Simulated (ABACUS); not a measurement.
# MnSe under changes of volume

One of the cells (24.642 Å³/atom); the others are scaled copies at fixed shape and fractional positions:

```
CELL_PARAMETERS angstrom
0.00000 2.91000 2.91000
2.91000 0.00000 2.91000
2.91000 2.91000 0.00000
ATOMIC_POSITIONS crystal
Se 0.75000 0.75000 0.75000
Mn 0.00000 0.00000 0.00000
```

* Program: ABACUS 3.10.1
* Functional: LDA
* Potentials or basis: PseudoDojo NC SR 0.4.1 LDA stringent
* Cutoff: 1782 eV
* Density cutoff: 7129 eV
* Basis: plane waves
* k mesh: 6 × 6 × 6
* Occupations: fermi-dirac, width 0.05 eV
* Spin: collinear spin, ferromagnetic start
* Starting moments: [0.0, 4.0] μB

| volume (Å³/atom) | energy over the lowest point (meV/atom) | pressure (GPa) | moment (μB per cell) |
| --- | --- | --- | --- |
| 23.164 | 0.00 | -2.2 | 4.47 |
| 23.656 | ? | ? | ? |
| 24.149 | 17.61 | -3.4 | 4.63 |
| 24.642 | 28.52 | -4.1 | 4.69 |
| 25.135 | 41.84 | -4.7 | 4.72 |
| 25.628 | 57.40 | -5.3 | 4.76 |
| 26.121 | 74.27 | -5.8 | 4.81 |

Q: What does the run at 23.656 Å³/atom give?

A: Energy over the lowest point 8.12 meV/atom; pressure -2.9 GPa; moment 4.54 μB per cell.

Worked out: A Birch-Murnaghan fit of order 3 (a polynomial in V^(-2/3)) to the other rows has no minimum within the range. It gives 7.91 meV/atom at 23.656 Å³/atom, against the run's 8.12, and -dE/dV = -2.8 GPa, against -2.9. A parabola through the other rows of the moment, of slope 0.15 μB per Å³/atom there, gives 4.55 μB, against the run's 4.54.

Energies are extrapolated to zero smearing.

Caveats: a cell with one magnetic atom can't hold antiferromagnetic order, which such compounds often take.

Time and hardware: 7 timed runs behind this (LDA equation of state; inputs of 2 atoms) took 17 to 20 s of wall time each (median 18 s), on 4 MPI ranks of AMD EPYC 9R45 (Zen 5). Launch command: `OMP_NUM_THREADS=1 mpirun -np 4 abacus > log`. The hosts were shared, so the times are rough.
